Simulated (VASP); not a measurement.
# SrO, band gap: which settings are enough?

SrO, Fm-3m (no. 225), 2 atoms in the cell. TB-mBJ; PAW potentials Sr_sv, O (PBE set). VASP 6.6.1.

Wanted: smallest gap over path and mesh within 0.02 eV; direct gap, path and mesh within 0.02 eV.

POSCAR:
```
SrO
1.0
    0.0000000000      2.5663000000      2.5663000000
    2.5663000000      0.0000000000      2.5663000000
    2.5663000000      2.5663000000      0.0000000000
Sr O
1 1
Direct
    0.5000000000      0.5000000000      0.5000000000
    0.0000000000      0.0000000000      0.0000000000
```

The series start from ENCUT (eV): 520; k mesh: 6 x 6 x 6; PREC: Accurate; LASPH: yes; EDIFF (eV): 1e-6; mixing and start: Broyden, LMIXTAU. Each series keeps the choices made before it, and each single choice may use up half of a tolerance. Times cover all steps of a run.

## ENCUT (eV)

| ENCUT (eV) | Smallest gap over path and mesh (eV) | Direct gap, path and mesh (eV) |
|---|---|---|
| 300 | 4.978 | 5.014 |
| 350 | 4.936 | 4.992 |
| 400 | 4.916 | 4.985 |
| 450 | 4.911 | 4.980 |
| 520 | 4.913 | 4.981 |
| 600 | 4.921 | 4.990 |
| 700 | 4.928 | 4.996 |
| 800 | 4.929 | 4.997 |
| 900 | 4.928 | 4.997 |
| 1000 | 4.928 | 4.997 |
| 1200 (reference) | 4.929 | 4.997 |

Chosen: 600, the loosest value from which every tighter one stays within half of the tolerance.

## k mesh

| k mesh | Smallest gap over path and mesh (eV) | Direct gap, path and mesh (eV) | Time (s) |
|---|---|---|---|
| 4 x 4 x 4 | 4.921 | 4.989 | 31 |
| 6 x 6 x 6 | 4.921 | 4.990 | 49 |
| 8 x 8 x 8 | 4.921 | 4.990 | 46 |
| 10 x 10 x 10 (reference) | 4.921 | 4.989 | 49 |

Chosen: 4 x 4 x 4.

## PREC

| PREC | Smallest gap over path and mesh (eV) | Direct gap, path and mesh (eV) |
|---|---|---|
| Low | 4.933 | 5.001 |
| Normal | 4.922 | 4.990 |
| Accurate (reference) | 4.921 | 4.989 |

Chosen: Normal.

## LASPH

| LASPH | Smallest gap over path and mesh (eV) | Direct gap, path and mesh (eV) | Time (s) |
|---|---|---|---|
| no | 4.923 | 4.992 | 11 |
| yes (reference) | 4.922 | 4.990 | 21 |

Chosen: no.

## EDIFF (eV)

| EDIFF (eV) | Smallest gap over path and mesh (eV) | Direct gap, path and mesh (eV) | Time (s) |
|---|---|---|---|
| 0.001 | 4.922 | 4.990 | 8.6 |
| 0.0001 | 4.923 | 4.992 | 9.7 |
| 1e-5 | 4.923 | 4.992 | 11 |
| 1e-6 | 4.923 | 4.992 | 11 |
| 1e-7 (reference) | 4.923 | 4.992 | 12 |

Chosen: 0.001.

## Mixing and start

| Mixing and start | Smallest gap over path and mesh (eV) | Direct gap, path and mesh (eV) | Time (s) |
|---|---|---|---|
| Broyden, LMIXTAU | 4.922 | 4.990 | 8.6 |
| LMIXTAU off | 4.921 | 4.990 | 12 |
| IMIX 1, AMIX 0.2 | 4.920 | 4.989 | 12 |
| IMIX 1, AMIX 0.4 | 4.922 | 4.990 | 9.3 |
| AMIX 0.2 | 4.923 | 4.991 | 8.9 |
| ALGO Fast | 4.904 | 4.974 | 9.3 |
| no PBE start | 4.923 | 4.991 | 9.5 |

Chosen: Broyden, LMIXTAU; no other choice that stays within half of the tolerance saves 30 % of the time.

## All choices together

| Input | Smallest gap over path and mesh (eV) | Direct gap, path and mesh (eV) |
|---|---|---|
| program defaults, coarse mesh (naive) | crashed | crashed |
| chosen settings | 4.922 | 4.990 |
| reference settings throughout | 4.929 | 4.997 |

The tolerance is met.

The naive input against the chosen one: 3 × 3 × 3 k points instead of 4 × 4 × 4; PREC left to the program instead of Normal; ENCUT left to the program instead of 600; EDIFF left to the program instead of 0.001; ISMEAR left to the program instead of 0; SIGMA left to the program instead of 0.02; LASPH left to the program instead of no; GGA_COMPAT left to the program instead of no; LMIXTAU left to the program instead of yes.

## The input

INCAR.step1:
```
PREC     = Normal         # precision mode
ENCUT    = 600            # plane-wave cutoff, eV
EDIFF    = 1E-5           # SCF threshold, eV
ISMEAR   = 0              # smearing method
SIGMA    = 0.02           # smearing width, eV
LREAL    = F              # projectors in reciprocal space
LASPH    = T              # aspherical terms in the spheres
GGA_COMPAT= F            
ALGO     = Normal         # electronic algorithm
NELM     = 150            # most SCF steps
ISIF     = 2              # what is computed and relaxed
LWAVE    = T              # write WAVECAR
LCHARG   = F              # write CHGCAR
GGA      = PE             # functional
NBANDS   = 15             # bands
KPAR     = 4             
```

INCAR.step2, as INCAR.step1 but for:
```
- EDIFF = 1E-5
- LASPH = T
- NELM = 150
- ISIF = 2
- LWAVE = T
- GGA = PE
+ EDIFF = 0.001
+ LASPH = F
+ NELM = 300
+ ISIF = 0
+ LWAVE = F
+ ISTART = 1
+ METAGGA = MBJ
+ LMIXTAU = T
```

KPOINTS:
```
Automatic mesh
0
Gamma
  4 4 4
  0 0 0
```

KPOINTS_OPT:
```
path GXWKGLUWLK,UX
4
line-mode
reciprocal
 0.0000000000  0.0000000000  0.0000000000  G
 0.5000000000  0.0000000000  0.5000000000  X

 0.5000000000  0.0000000000  0.5000000000  X
 0.5000000000  0.2500000000  0.7500000000  W

 0.5000000000  0.2500000000  0.7500000000  W
 0.3750000000  0.3750000000  0.7500000000  K

 0.3750000000  0.3750000000  0.7500000000  K
 0.0000000000  0.0000000000  0.0000000000  G

 0.0000000000  0.0000000000  0.0000000000  G
 0.5000000000  0.5000000000  0.5000000000  L

 0.5000000000  0.5000000000  0.5000000000  L
 0.6250000000  0.2500000000  0.6250000000  U

 0.6250000000  0.2500000000  0.6250000000  U
 0.5000000000  0.2500000000  0.7500000000  W

 0.5000000000  0.2500000000  0.7500000000  W
 0.5000000000  0.5000000000  0.5000000000  L

 0.5000000000  0.5000000000  0.5000000000  L
 0.3750000000  0.3750000000  0.7500000000  K

 0.6250000000  0.2500000000  0.6250000000  U
 0.5000000000  0.0000000000  0.5000000000  X
```

Commands (each step's output is kept before the next begins):
```
cat potpaw_PBE.64/Sr_sv/POTCAR potpaw_PBE.64/O/POTCAR > POTCAR
cp INCAR.step1 INCAR
mpirun -np 4 vasp_std > vasp.out
cp INCAR.step2 INCAR
mpirun -np 4 vasp_std > vasp.out
```

Limits: With a threshold this loose another algorithm can end at slightly other gaps.

The chosen input took VASP 6.6.1 8.6 s on 4 cores (Intel Xeon Platinum 8259CL @ 2.50GHz (Skylake/Cascade Lake)), a shared host.

## An input that fails: ICHARG 11

VASP's message: ERROR: charge density could not be read from file CHGCAR for ICHARG>10.

Changes against the starting input:
```
(step 2)
+ ICHARG = 11
```
